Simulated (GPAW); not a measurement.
# HgS (Fm-3m) in GPAW: single point with PBE

Aim: the single point of HgS with PBE.

Everything below comes from runs of GPAW 26.7.0. Logs are shortened: lines on timing, memory, paths and dates and some standing lists are left out, and cuts for length are marked. The log counts tension as positive stress, the text compression.

## Step 1: Starting point

It takes space group Fm-3m (No. 225, cubic). Conventional cell: a = 5.582 Å, b = 5.582 Å, c = 5.582 Å, α = 90.00°, β = 90.00°, γ = 90.00°. Hg (site symmetry m-3m) is surrounded by 6 S at 2.79 Å. S (site symmetry m-3m) has 6 Hg at 2.79 Å as nearest neighbours.

Measurements of this composition are mostly on another form, of space group No. 152.

## Step 2: Single point, PBE

Contents of run.py:

```python
from ase.io import read
from gpaw import PW
from gpaw.dft import DFT

atoms = read('HgS.cif')

dft = DFT(atoms,
          mode=PW(600),
          xc='PBE',
          kpts={'size': (8, 8, 8), 'gamma': True},
          occupations={'name': 'fermi-dirac', 'width': 0.05},
          nbands=18,
          convergence={'density': 1e-05, 'energy': 1e-05},
          maxiter=150,
          txt='gpaw.txt')
print(f'Energy: {dft.calculate_energy():.6f} eV')
print('Forces (eV/A):')
print(dft.calculate_forces().round(4))
print('Stress (eV/A^3):', dft.calculate_stress().round(6))
dft.write_gpw_file('gs.gpw')
```

Contents of HgS.cif:

```cif
data_HgS
_cell_length_a 3.94673771
_cell_length_b 3.94673771
_cell_length_c 3.94673771
_cell_angle_alpha 60.00000000
_cell_angle_beta 60.00000000
_cell_angle_gamma 60.00000000
_space_group_name_H-M_alt 'P1'
_space_group_name_Hall 'P 1'
_space_group_IT_number 1
loop_
_space_group_symop_operation_xyz
'x,y,z'
loop_
_atom_site_label
_atom_site_type_symbol
_atom_site_symmetry_multiplicity
_atom_site_Wyckoff_symbol
_atom_site_fract_x
_atom_site_fract_y
_atom_site_fract_z
_atom_site_occupancy
Hg1 Hg 1 a 0.0000000000 0.0000000000 0.0000000000 1
S1 S 1 a 0.5000000000 0.5000000000 0.5000000000 1
```

Potentials or basis: GPAW PAW data sets (gpaw-data 1.2.1), pw.

On the command line:

```console
OMP_NUM_THREADS=1 python run.py
```

gpaw.txt:

```text
Diagonalizing LCAO Hamiltonian
Converting LCAO to pw mode

                   S

       Hg

Atoms  # Å, Bohr magnetons
|   | symbol |        x |        y |        z |    initial magnetic moments |
|---|--------|----------|----------|----------|-----------------------------|
| 0 |     Hg | 0.000000 | 0.000000 | 0.000000 | ( 0.0000,  0.0000,  0.0000) |
| 1 |      S | 3.946738 | 2.278650 | 1.611249 | ( 0.0000,  0.0000,  0.0000) |

Unit cell  # Å
| periodic |        x |        y |        z |  lengths |    angles |
|----------|----------|----------|----------|----------|-----------|
|      yes | 3.946738 | 0.000000 | 0.000000 | 3.946738 | 60.000000 |
|      yes | 1.973369 | 3.417975 | 0.000000 | 3.946738 | 60.000000 |
|      yes | 1.973369 | 1.139325 | 3.222498 | 3.946738 | 60.000000 |

Number of symmetries: 48
Symmetry operations  # r_c * U_cc + t_c -> r_c
|    | kind |            matrix            |
|----|------|------------------------------|
|  0 |  σ   |  1, 0, 0,  1, 0,-1,  1,-1, 0 |
|  1 |  C2  |  1, 0, 0,  1,-1, 0,  1, 0,-1 |
|  2 |  E   |  1, 0, 0,  0, 1, 0,  0, 0, 1 |
|  3 |  σ   |  1, 0, 0,  0, 0, 1,  0, 1, 0 |
|  4 |  C4  |  1, 0,-1,  1, 0, 0,  1,-1, 0 |
|  5 |  S6  |  1, 0,-1,  1,-1, 0,  1, 0, 0 |
|  6 |  σ   |  1, 0,-1,  0, 1,-1,  0, 0,-1 |
|  7 |  C3  |  1, 0,-1,  0, 0,-1,  0, 1,-1 |
|  8 |  S6  |  1,-1, 0,  1, 0, 0,  1, 0,-1 |
|  9 |  C4  |  1,-1, 0,  1, 0,-1,  1, 0, 0 |
| 10 |  C3  |  1,-1, 0,  0,-1, 1,  0,-1, 0 |
| 11 |  σ   |  1,-1, 0,  0,-1, 0,  0,-1, 1 |
| 12 |  σ   |  0, 1, 0,  1, 0, 0,  0, 0, 1 |
| 13 |  C4  |  0, 1, 0,  0, 1,-1, -1, 1, 0 |
| 14 |  C3  |  0, 1, 0,  0, 0, 1,  1, 0, 0 |
| 15 |  S6  |  0, 1, 0, -1, 1, 0,  0, 1,-1 |
| 16 |  C2  |  0, 1,-1,  1, 0,-1,  0, 0,-1 |
| 17 |  σ   |  0, 1,-1,  0, 1, 0, -1, 1, 0 |
| 18 |  S4  |  0, 1,-1,  0, 0,-1,  1, 0,-1 |
| 19 |  C4  |  0, 1,-1, -1, 1, 0,  0, 1, 0 |
| 20 |  C3  |  0, 0, 1,  1, 0, 0,  0, 1, 0 |
| 21 |  σ   |  0, 0, 1,  0, 1, 0,  1, 0, 0 |
| 22 |  S6  |  0, 0, 1,  0,-1, 1, -1, 0, 1 |
| 23 |  C4  |  0, 0, 1, -1, 0, 1,  0,-1, 1 |
| 24 |  S4  |  0, 0,-1,  1, 0,-1,  0, 1,-1 |
| 25 |  C3  |  0, 0,-1,  0, 1,-1,  1, 0,-1 |
| 26 |  C2  |  0, 0,-1,  0,-1, 0, -1, 0, 0 |
| 27 |  S6  |  0, 0,-1, -1, 0, 0,  0,-1, 0 |
| 28 |  S4  |  0,-1, 1,  1,-1, 0,  0,-1, 0 |
| 29 |  C4  |  0,-1, 1,  0, 0, 1, -1, 0, 1 |
| 30 |  C2  |  0,-1, 1,  0,-1, 0,  1,-1, 0 |
| 31 |  σ   |  0,-1, 1, -1, 0, 1,  0, 0, 1 |
| 32 |  C3  |  0,-1, 0,  1,-1, 0,  0,-1, 1 |
| 33 |  S6  |  0,-1, 0,  0, 0,-1, -1, 0, 0 |
| 34 |  S4  |  0,-1, 0,  0,-1, 1,  1,-1, 0 |
| 35 |  C2  |  0,-1, 0, -1, 0, 0,  0, 0,-1 |
| 36 |  C2  | -1, 1, 0,  0, 1, 0,  0, 1,-1 |
| 37 |  S6  | -1, 1, 0,  0, 1,-1,  0, 1, 0 |
| 38 |  S4  | -1, 1, 0, -1, 0, 1, -1, 0, 0 |
| 39 |  C3  | -1, 1, 0, -1, 0, 0, -1, 0, 1 |
| 40 |  S6  | -1, 0, 1,  0, 0, 1,  0,-1, 1 |
| 41 |  C2  | -1, 0, 1,  0,-1, 1,  0, 0, 1 |
| 42 |  C3  | -1, 0, 1, -1, 1, 0, -1, 0, 0 |
| 43 |  S4  | -1, 0, 1, -1, 0, 0, -1, 1, 0 |
| 44 |  C2  | -1, 0, 0,  0, 0,-1,  0,-1, 0 |
| 45 |  i   | -1, 0, 0,  0,-1, 0,  0, 0,-1 |
| 46 |  σ   | -1, 0, 0, -1, 1, 0, -1, 0, 1 |
| 47 |  C2  | -1, 0, 0, -1, 0, 1, -1, 1, 0 |

BZ-sampling:
  Number of BZ points: 512
  Number of IBZ points: 29

  Monkhorst-Pack size: [8, 8, 8]
  Monkhorst-Pack shift: [0.0625, 0.0625, 0.0625]

K-points  # in reciprocal-cell coordinates
|     |                                coordinates |     weight |
|-----|--------------------------------------------|------------|
|   0 | (  0.00000000,   0.00000000,   0.00000000) | 0.00195312 |
|   1 | (  0.12500000,   0.12500000,   0.00000000) | 0.01171875 |
|   2 | (  0.12500000,   0.12500000,   0.12500000) | 0.01562500 |
|   3 | (  0.25000000,   0.12500000,   0.12500000) | 0.02343750 |
|   4 | (  0.25000000,   0.25000000,   0.00000000) | 0.01171875 |
|   5 | (  0.25000000,   0.25000000,   0.12500000) | 0.04687500 |
|   6 | (  0.25000000,   0.25000000,   0.25000000) | 0.01562500 |
|   7 | (  0.37500000,   0.25000000,  -0.37500000) | 0.04687500 |
|   8 | (  0.37500000,   0.25000000,   0.12500000) | 0.04687500 |
|   9 | (  0.37500000,   0.25000000,   0.25000000) | 0.04687500 |
| ... |                                            |            |
|  28 | (  0.50000000,   0.50000000,   0.50000000) | 0.00781250 |

Plane wave coefficients: 1475
Cutoff: 600.0 eV

Spin-components: 1 (collinear spins)
Bands:           18
Projectors:      11
Spin-degeneracy: 2
Datatype:        complex128

Parallelization:
  kpt:    1
  domain: 1
  band:   1

Density:
  Valence electrons: 24.0
  Components: 1
  Grid points: [24 24 24]
  Charge: 0.0  # |e|

Potential:
  Grid points: [24 24 24]

species:
  Hg:
    name:    Mercury
    Z:       80.0
    valence: 18
    core:    62
    charge:  0.0  # [|e|]
    compensation charges:
      type: gauss
      rc: 0.41  # [Å]
      lmax: 2
    cutoffs:
      filter: 2.17  # [Å]
      core: 2.06  # [Å]
    projectors
    | kind |    occ | energy [eV] | rcut [Å] |
    |------|--------|-------------|----------|
    |   6s |  2.000 |      -6.783 |    1.307 |
    |   5p |  6.000 |     -66.572 |    1.291 |
    |   6p |  0.000 |      -1.056 |    1.291 |
    |   5d | 10.000 |      -9.891 |    1.302 |
    |    s |        |      20.429 |    1.307 |
    |    d |        |      17.320 |    1.302 |

    Using partial waves for Hg as LCAO basis

  S:
    name:    Sulfur
    Z:       16.0
    valence: 6
    core:    10
    charge:  0.0  # [|e|]
    compensation charges:
      type: gauss
      rc: 0.24  # [Å]
      lmax: 2
    cutoffs:
      filter: 1.77  # [Å]
      core: 1.66  # [Å]
    projectors
    | kind |    occ | energy [eV] | rcut [Å] |
    |------|--------|-------------|----------|
    |   3s |  2.000 |     -17.254 |    0.974 |
    |   3p |  4.000 |      -7.008 |    0.979 |
    |    s |        |       9.957 |    0.974 |
    |    p |        |      20.203 |    0.979 |
    |    d |        |       0.000 |    0.900 |

    Using partial waves for S as LCAO basis

Reference energy: -544013.398625  # eV

eigensolver:
  PPCG
  Converge bands: occupied
  niter=2

density mixing:
  MSR1-Mixer
  Pratt-step length: 0.05
  Maximum mixing coefficient: 0.75
  Old densities: 10
  SVD Regularization: 0.005
  Good broyden scale: 1.0
  Trust region scale: 1.0
  Backstep threshold: 4.0
  History deletion threshold: 6.0
  Fourier metric: weight=20.0, sigma=0.015

occupation numbers:
  Fermi-Dirac:
    width: 0.0500  # eV

poisson solver:
  ecut: 4800.0  # eV

xc functional:
  name: PBE with 2 nearest neighbor stencil

convergence criteria:
- Maximum integral of absolute [dens]ity change: 1e-05 electrons / valence electron
- Maximum [total energy] change in last 3 cyles: 1e-05 eV / valence electron
- Maximum integral of absolute [eigenst]ate change: 4e-08 eV^2 / valence electron
maximum number of iterations: 150

SCF iterations
|iter     | |      energy | eigst |  dens |
|---------|-|-------------|-------|-------|
|iter:   1| |   -5.346298 | -0.18 |       |
|iter:   2| |   -5.245539 | -2.13 | -1.27 |
|iter:   3| |   -4.998600 | -1.80 | -1.32 |
|iter:   4| |   -5.016109 | -2.61 | -1.83 |
|iter:   5| |   -5.022645 | -3.10 | -2.21 |
|iter:   6| |   -5.023115 | -4.50 | -3.16 |
|iter:   7| |   -5.023194 | -5.02 | -3.71 |
|iter:   8| |   -5.023194c| -7.00 | -4.48 |
|iter:   9| |   -5.023194c| -7.82c| -5.03c|
SCF steps: 9
Energy contributions relative to reference atoms: (reference = -544013.398625)

Energy contributions:
  Kinetic:          27.063253
  Coulomb:         -22.219979
  Zero:             -2.105817
  External:          0.000000
  Xc:               -7.756170
  Entropy:          -0.008961
  Spinorbit:         0.000000
  ----------------------------
  Free energy:      -5.027675
  Extrapolated:     -5.023194

Forces  # eV/Ang
|        x |        y |        z |
|----------|----------|----------|
|  0.00000 | -0.00000 | -0.00000 |  # Hg   0
| -0.00000 | -0.00000 |  0.00000 |  # S    1

Stress tensor  # eV/Ang^3
|         x |         y |        z |
|-----------|-----------|----------|
|  0.001523 |  0.000000 | 0.000000 |
| -0.000000 |  0.001523 | 0.000000 |
|  0.000000 | -0.000000 | 0.001523 |

Writing to gs.gpw (mode='')

  __  _  _
 | _ |_)|_||  |
 |__||  | ||/\| - 26.7.0

Input parameters:
  mode=PW(ecut=600.0),
  convergence={'density': 1e-05, 'energy': 1e-05},
  kpts=MonkhorstPack(size=(8, 8, 8), gamma=True),
  maxiter=150,
  nbands=18,
  occupations=Occupations(name='fermi-dirac', width=0.05),
  xc=XC(name='PBE')
# Writing to gs.gpw (mode='')
```

Run time: 15 s. Hardware: 1 thread of Intel Xeon at 2.60GHz (Ice Lake), shared host; peak memory 0.16 GiB.

What came out:

- Free energy: -5.0277 eV
- Pressure: -0.2 GPa
- Band gap on the k mesh: none (metal or under the smearing width)

## Step 3: The reference run

An earlier run on the cell as given: functional PBE; potentials or basis GPAW PAW data sets (gpaw-data 1.2.1); cutoff 600 eV; basis pw; k mesh 8 × 8 × 8; occupations fermi-dirac, width 0.05 eV; no spin polarisation.

- Pressure: -0.2 GPa
- Band gap on the k mesh: none (metal or under the smearing width)
